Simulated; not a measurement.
A 16-atom cell of InSb2S4Br (C2/m) from a materials database, relaxed with r2SCAN+rVV10. The symmetry is C2/m (No. 12, monoclinic); conventional cell a = 20.214 Å, b = 3.867 Å, c = 11.743 Å, β = 119.5°, 24.97 Å³ an atom. In is surrounded by 4 S at 2.55–2.60 Å and 2 Br at 2.82 Å; Sb is surrounded by 5 S at 2.48–2.87 Å; Sb is surrounded by 3 S at 2.49–2.58 Å; S is surrounded by 3 Sb at 2.48–2.87 Å; S is surrounded by 3 Sb at 2.49–2.67 Å; S is surrounded by 3 In at 2.55–2.59 Å; S is surrounded by 2 Sb at 2.58 Å and 1 In at 2.60 Å; Br is surrounded by 2 In at 2.82 Å.

```
In Sb S Br
1.0
    10.10687   -1.93338    0.07465
    10.10687    1.93338    0.07465
    -5.85621    0.00000   10.17850
In Sb S Br
2 4 8 2
Direct
  0.33663 0.33663 0.56709
  0.66337 0.66337 0.43291
  0.70614 0.70614 0.09805
  0.04744 0.04744 0.78325
  0.95256 0.95256 0.21675
  0.29386 0.29386 0.90195
  0.31947 0.31947 0.13143
  0.89767 0.89767 0.97523
  0.78725 0.78725 0.65129
  0.46415 0.46415 0.78778
  0.21275 0.21275 0.34871
  0.53585 0.53585 0.21222
  0.68053 0.68053 0.86857
  0.10233 0.10233 0.02477
  0.10349 0.10349 0.53228
  0.89651 0.89651 0.46772
```

The questions ask for values computed with a plane-wave code on this geometry. Calculated for a static, non-magnetic cell.

Given (8×8×4 mesh): The r2SCAN gap is indirect, 1.78 eV (k = (0.214, 0.214, 0.094) to k = (0.398, 0.398, -0.078)), below the direct gap of 1.81 eV at Y₂–Γ (0.40 of the way from Y₂).

**Question.** Estimate the gap with PBE+SOC on 8×8×4.

**Answer.** With PBE+SOC the valence top lies at k = (0.214, 0.214, 0.094) and the conduction bottom at k = (0.398, 0.398, -0.078), 1.47 eV higher; the smallest vertical gap, at Y₂–Γ (0.40 of the way from Y₂), is 1.49 eV. The gap differs by -0.31 eV from r2SCAN's.

**Question.** Estimate the gap with HSE06 on 4×4×2.

**Answer.** HSE06 gives an indirect gap of 2.19 eV, from k = (0.214, 0.214, 0.094) to k = (0.398, 0.398, -0.078); the least direct gap is 2.21 eV at Y₂–Γ (0.40 of the way from Y₂). The gap differs by +0.41 eV from r2SCAN's.

**Question.** How does the gap change from r2SCAN to PBE0 (4×4×2)?

**Answer.** PBE0 gives an indirect gap of 2.83 eV, from k = (0.214, 0.214, 0.094) to k = (0.398, 0.398, -0.078); the least direct gap is 2.85 eV at Y₂–Γ (0.40 of the way from Y₂). The gap differs by +1.05 eV from r2SCAN's.

Only the levels marked +SOC include spin-orbit coupling.

Where an edge lies off the special points, it is a point of the mesh or the k point where a search put PBE's edge or least direct gap, reused for the other functionals, whose own edges may lie a little apart.

Coordinates of k points refer to the reciprocal vectors of the primitive cell of the runs.

The meshes of the hybrids are coarse, so their gaps aren't converged to the digits shown.

PBE's own run along the path (1.52 eV) came before the search for the edges and missed one, so it isn't listed.

Run times: 7 timed runs behind this (inputs of 16 atoms) needed 31 s to 4.4 min of wall time each (median 53 s), on one NVIDIA H100 GPU, with 2 threads of AMD EPYC 7R13 (Zen 3). For example: PBE band structure, 31 s; r2SCAN single point, 40 s; r2SCAN+rVV10 relaxation, 56 s; HSE06 single point, 3.6 min; PBE0 single point, 4.4 min. The times give a sense of scale, and aren't a controlled comparison. The hosts were shared, so the times are rough. The program was a development build.
